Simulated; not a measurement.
# CaSnO3: a trial structure relaxed, part 3 of 3

Where does this trial cell of CaSnO3 go when cell and atoms are let free?

DFT PBE, scalar-relativistic, plane waves, PAW. The steps go on from the part before.

## (4) Final relaxation

The end of the coarse run is made exact in the group found at a tolerance of 0.06 Å and reduced to its primitive cell.

input.yaml reads:

```yaml
crystal:
  lattice:
    - [4.0621276131, 0.0, 0.0]
    - [0.0, 4.0621276131, 0.0]
    - [0.0, 0.0, 4.0621276131]
  atoms:
    - { symbol: Ca, position: [0.0, 0.0, 0.0] }
    - { symbol: Sn, position: [0.5, 0.5, 0.5] }
    - { symbol: O, position: [0.5, 0.5, 0.0] }
    - { symbol: O, position: [0.5, 0.0, 0.5] }
    - { symbol: O, position: [0.0, 0.5, 0.5] }
basis:
  ecutwfc: 420
kpoints:
  mp_grid: { grid: [8, 8, 8] }
hamiltonian:
  xc: pbe
scf:
  occupations: { method: gaussian, width: 0.02 }
output:
  forces: true
  stress: true
  eigenvalues: true
  write_density: true
  write_potential: true
  elf: true
  volumetric_format: npy
relax:
  adjacent_minimum: "off"
  f_tol: 0.01
  max_steps: 80
  cell: { stress_tol: 0.05 }
```

On the command line:

```console
$ dft run input.yaml --threads 1 --pin off --max-ram 2560MiB --backend cpu --events-out ev --progress --plain --runs-dir out
```

Output, shortened:

```text
Warning: RAYON_NUM_THREADS=1 ignored (pool sized by the plan → 1); use --threads N
[...]
Pseudopotentials: kind: paw
Pseudopotential: Ca, paw, valence charge 10, recommended cutoff 420 eV (normal), Ca.paw
Pseudopotential: Sn, paw, valence charge 14, recommended cutoff 420 eV (normal), Sn.paw
Pseudopotential: O, paw, valence charge 6, recommended cutoff 420 eV (normal), O.paw
Functional definition: PBE
[...]
Crystal: 5 atoms, lattice volume = 67.029 Å³
[...]
  cell:  # Å, volume = 67.0287 Å³
    - [4.0621276131, 0.0, 0.0]
    - [0.0, 4.0621276131, 0.0]
    - [0.0, 0.0, 4.0621276131]
  atoms:
    - { symbol: Ca, position: [0.0, 0.0, 0.0] }
    - { symbol: Sn, position: [0.49999999999999994, 0.49999999999999994, 0.49999999999999994] }
    - { symbol: O, position: [0.49999999999999994, 0.49999999999999994, 0.0] }
    - { symbol: O, position: [0.49999999999999994, 0.0, 0.49999999999999994] }
    - { symbol: O, position: [0.0, 0.49999999999999994, 0.49999999999999994] }
```

Run time: 11 s. Hardware: 1 thread of AMD EPYC 7R43 (Zen 3), shared host; peak memory 0.43 GiB.

Step by step:

| step | energy from step 1 (eV/cell) | largest force component (eV/Å) | pressure (GPa) | volume (Å³) |
| --- | --- | --- | --- | --- |
| 1 | 0.0000 | 0.0000 | 0.01 | 67.03 |
| 2 | 0.0000 | 0.0000 | 0.01 | 67.03 |

Step 1 is the start. Step 2 repeats the geometry before it on a plane-wave basis chosen anew for that cell, so its energy need not be comparable with the rows above.

|  | before | after | change |
| --- | --- | --- | --- |
| a (Å) | 4.062 | 4.062 | 0.0 % |
| b (Å) | 4.062 | 4.062 | 0.0 % |
| c (Å) | 4.062 | 4.062 | 0.0 % |
| volume (Å³/atom) | 13.41 | 13.41 | 0.0 % |
| shortest distance (Å) | 2.031 | 2.031 | 0.0 % |
| space group (0.01 Å) | Pm-3m | Pm-3m | same |

Forces and stress were held to the start's 48 operations: a distortion of lower symmetry was not tested.

Density in a lattice plane of the grid's cell (edges 4.06 and 4.06 Å, at 0.500 of the third edge), which holds Sn and O.

Values in e/Å³, 12 rows by 12 columns:
```
 0.04  0.05  0.08  0.25  0.89  3.18  4.72  3.18  0.89  0.25  0.08  0.05
 0.09  0.08  0.09  0.17  0.43  1.07  1.51  1.07  0.43  0.17  0.09  0.08
 0.31  0.25  0.17  0.16  0.29  0.56  0.72  0.56  0.29  0.16  0.17  0.25
 1.28  0.89  0.43  0.29  0.52  1.43  2.11  1.43  0.52  0.29  0.43  0.89
 5.19  3.18  1.07  0.56  1.43  5.67  9.11  5.67  1.43  0.56  1.07  3.18
 7.35  4.72  1.51  0.72  2.11  9.11 14.88  9.11  2.11  0.72  1.51  4.72
 5.19  3.18  1.07  0.56  1.43  5.67  9.11  5.67  1.43  0.56  1.07  3.18
 1.28  0.89  0.43  0.29  0.52  1.43  2.11  1.43  0.52  0.29  0.43  0.89
 0.31  0.25  0.17  0.16  0.29  0.56  0.72  0.56  0.29  0.16  0.17  0.25
 0.09  0.08  0.09  0.17  0.43  1.07  1.51  1.07  0.43  0.17  0.09  0.08
 0.04  0.05  0.08  0.25  0.89  3.18  4.72  3.18  0.89  0.25  0.08  0.05
 0.03  0.04  0.09  0.31  1.28  5.19  7.35  5.19  1.28  0.31  0.09  0.04
```
Columns run along the first of these edges and rows up along the second, over one cell in 12 and 12 even steps from the bottom left corner. Atoms in the plane (fractional): Sn at (0.50, 0.50), O at (0.50, 0.00), O at (0.00, 0.50).

ELF in the same plane.

Values, 12 rows by 12 columns:
```
0.04 0.04 0.13 0.48 0.79 0.77 0.66 0.77 0.79 0.48 0.13 0.04
0.22 0.13 0.07 0.20 0.52 0.69 0.72 0.69 0.52 0.20 0.07 0.13
0.62 0.48 0.20 0.10 0.17 0.24 0.26 0.24 0.17 0.10 0.20 0.48
0.83 0.79 0.52 0.17 0.19 0.19 0.15 0.19 0.19 0.17 0.52 0.79
0.67 0.77 0.69 0.24 0.19 0.05 0.02 0.05 0.19 0.24 0.69 0.77
0.33 0.66 0.72 0.26 0.15 0.02 0.00 0.02 0.15 0.26 0.72 0.66
0.67 0.77 0.69 0.24 0.19 0.05 0.02 0.05 0.19 0.24 0.69 0.77
0.83 0.79 0.52 0.17 0.19 0.19 0.15 0.19 0.19 0.17 0.52 0.79
0.62 0.48 0.20 0.10 0.17 0.24 0.26 0.24 0.17 0.10 0.20 0.48
0.22 0.13 0.07 0.20 0.52 0.69 0.72 0.69 0.52 0.20 0.07 0.13
0.04 0.04 0.13 0.48 0.79 0.77 0.66 0.77 0.79 0.48 0.13 0.04
0.02 0.04 0.22 0.62 0.83 0.67 0.33 0.67 0.83 0.62 0.22 0.04
```
Columns run along the first of these edges and rows up along the second, over one cell in 12 and 12 even steps from the bottom left corner. Atoms in the plane (fractional): Sn at (0.50, 0.50), O at (0.50, 0.00), O at (0.00, 0.50).

Both are smooth fields of the valence electrons: close to the nuclei they are not physical.

Outside the cores ELF peaks at 0.84 beside O, off the lines to its neighbours, 0.7 Å from O.

## (5) What came out

This closing draws on all 3 parts. Changes of volume or cell count from the first structure of part 1.

```
                                                                       quantity                                                                      value
                                         symmetry at the end (tolerance 0.02 Å)                                                space group Pm-3m (No. 221)
                                                              conventional cell  a = 4.062 Å, b = 4.062 Å, c = 4.062 Å, α = 90.00°, β = 90.00°, γ = 90.00°
                                                                         volume                                                              13.41 Å³/atom
energy over the elements (uncorrected; H, N, O, F and Cl as molecules), grey Sn                                                              -2.04 eV/atom
                                                                gap on the mesh                                                                    1.40 eV
```

The space group Pm-3m (No. 221) is kept, and the volume per atom shrinks by 18.4 % from the first guess. It lies below the elements, which doesn't yet make it stable: competing phases were not computed in this session. No finished test with a distortion of lower symmetry is shown, so the end may be a saddle point.
